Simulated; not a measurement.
Runs of the program on GeSe. It takes space group Pnma (No. 62, orthorhombic). Conventional cell: a = 10.790 Å, b = 3.820 Å, c = 4.380 Å, α = 90.00°, β = 90.00°, γ = 90.00°. Se (site symmetry m) is surrounded by 3 Ge at 2.54 to 2.58 Å. Around Ge (site symmetry m) lie 3 Se at 2.54 to 2.58 Å.

| task | level | cell | cutoff (eV) | smearing | points for each segment of the path | gap on the mesh (eV) | pressure (GPa) | relaxed volume (Å³/atom) | largest force (eV/Å) |
| --- | --- | --- | --- | --- | --- | --- | --- | --- | --- |
| band structure | PBEsol | as given | 420 | fermi-dirac 0.05 eV | 10 | 0.58 | -0.1 | - | 0.20 |
| single point | PBE | as given | 420 | gaussian 0.013 eV | - | (b) | 3.2 | - | 0.25 |
| band structure | r2SCAN | as given | 500 | fermi-dirac 0.05 eV | 10 | 0.85 | 1.9 | - | 0.21 |
| relaxation of cell and atoms | LDA | relaxed | 420 | fermi-dirac 0.05 eV | - | - | 0.0 | (a) | 0.01 |
| relaxation of cell and atoms | revPBE | relaxed | 420 | fermi-dirac 0.05 eV | - | 1.53 | 0.0 | 35.21 | - |

Alike in all rows: potentials or basis built-in PAW; no spin polarisation; k mesh 3 × 7 × 6.

Fill in the values left out.

(a) 21.37; (b) 0.64.

Caveats: the PAW data sets come from PBE, with cores solved anew for the run's functional, which leaves a small shift of forces and pressure (some runs); odd divisions of the mesh miss points on the zone boundary, where band edges often lie, so the gap on the mesh can be too wide (some runs); the plane-wave basis is chosen anew once the cell has moved, so the energies of steps on either side of that aren't comparable (some runs); the volume moved by over 15 % (some runs); this functional lacks dispersion, which binds the layers, so the pressure and a relaxed spacing across them are unreliable, and here the layers came unbound (some runs); the volume moved by +56 % from the deposited cell, more than functionals usually miss (some runs).

A k mesh can miss the band edges, and the runs leave out spin-orbit coupling on Ge, Se.

Wall-clock times with 8 atoms in the input: PBE single point, 7.3 s; PBEsol band structure, 21 s; r2SCAN band structure, 43 s; LDA cell relaxation, 58 s; revPBE cell relaxation, 6.3 min. They ran on 4 threads of Intel Xeon at 2.7 GHz. Launch command: `dft run input.yaml --threads 4 --pin off --max-ram 11264MiB --backend cpu --events-out ev --progress --plain --runs-dir out`. This isn't a like-for-like benchmark. The hosts were shared, so the times are rough. The program was a development build.
